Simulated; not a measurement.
TlCoF3:

```
Tl Co F
1.0
     4.20032    0.00000    0.00000
     0.00000    4.20032    0.00000
     0.00000    0.00000    4.20032
Tl Co F
1 1 3
Direct
  0.00000 0.00000 0.00000
  0.50000 0.50000 0.50000
  0.50000 0.50000 0.00000
  0.50000 0.00000 0.50000
  0.00000 0.50000 0.50000
```

The cell comes from a database or a generator and needn't be the stable form of this composition.

Alike in all runs: program unnamed; functional PBE; potentials or basis built-in PAW; cutoff 420 eV (not typed: the program's choice for these potentials); k mesh 5 × 5 × 5; occupations fermi-dirac, width 0.05 eV.

**Question.** Only the start or the spin constraint differs. Which run ends lowest in energy?
A. collinear spin, ferromagnetic start of up to 3 μB; fixed moment 3
B. collinear spin, ferromagnetic start of up to 0.5 μB; fixed moment 0.5
C. collinear spin, ferromagnetic start of up to 1.5 μB; fixed moment 1.5
D. collinear spin, ferromagnetic start of up to 2.5 μB; fixed moment 2.5
E. collinear spin, ferromagnetic start of up to 2 μB; fixed moment 2
F. collinear spin, ferromagnetic start of up to 1 μB; fixed moment 1

**Answer.** A.

```csv
start,free energy over the lowest (meV/atom),net moment (μB),site or absolute moments (μB),gap
"collinear spin, ferromagnetic start of up to 3 μB; fixed moment 3",0.0,3.00,Tl -0.00; Co +2.59; F +0.09,-
"collinear spin, ferromagnetic start of up to 2.5 μB; fixed moment 2.5",35.9,2.50,Tl -0.00; Co +2.21; F +0.05,-
"collinear spin, program default start; fixed moment 0",200.6,0.00,-,-
"collinear spin, ferromagnetic start of up to 2 μB; fixed moment 2",71.8,2.00,Tl +0.00; Co +1.82; F +0.02,-
"collinear spin, ferromagnetic start of up to 0.5 μB; fixed moment 0.5",186.0,0.50,Tl -0.00; Co +0.49; F -0.01,-
"collinear spin, ferromagnetic start of up to 1 μB; fixed moment 1",143.6,1.00,Tl -0.00; Co +0.96; F -0.01,-
"collinear spin, ferromagnetic start of up to 1.5 μB; fixed moment 1.5",111.3,1.50,Tl -0.00; Co +1.40; F +0.00,-
"collinear spin, ferromagnetic start of up to 4 μB; fixed moment 4",388.9,4.00,Tl +0.12; Co +2.87; F +0.18,-
```

All polarised runs hold their moment fixed, so the table maps the energy against it. A still lower state may exist.

Caveats: the total moment is fixed, so each spin has its own Fermi level; a cell with one magnetic atom can't hold antiferromagnetic order, which such compounds often take (some runs).

Cost: 8 timed runs behind this (PBE single point; inputs of 5 atoms) took 1.1 to 2 s of wall time each (median 1.6 s), on 2 threads of Intel Xeon 6975P-C (Granite Rapids). Launch command: `dft run input.yaml --threads 2 --pin off --max-ram 5632MiB --backend cpu --events-out ev --progress --plain --runs-dir out`. The hosts were shared, so the times are rough. The program was a development build.
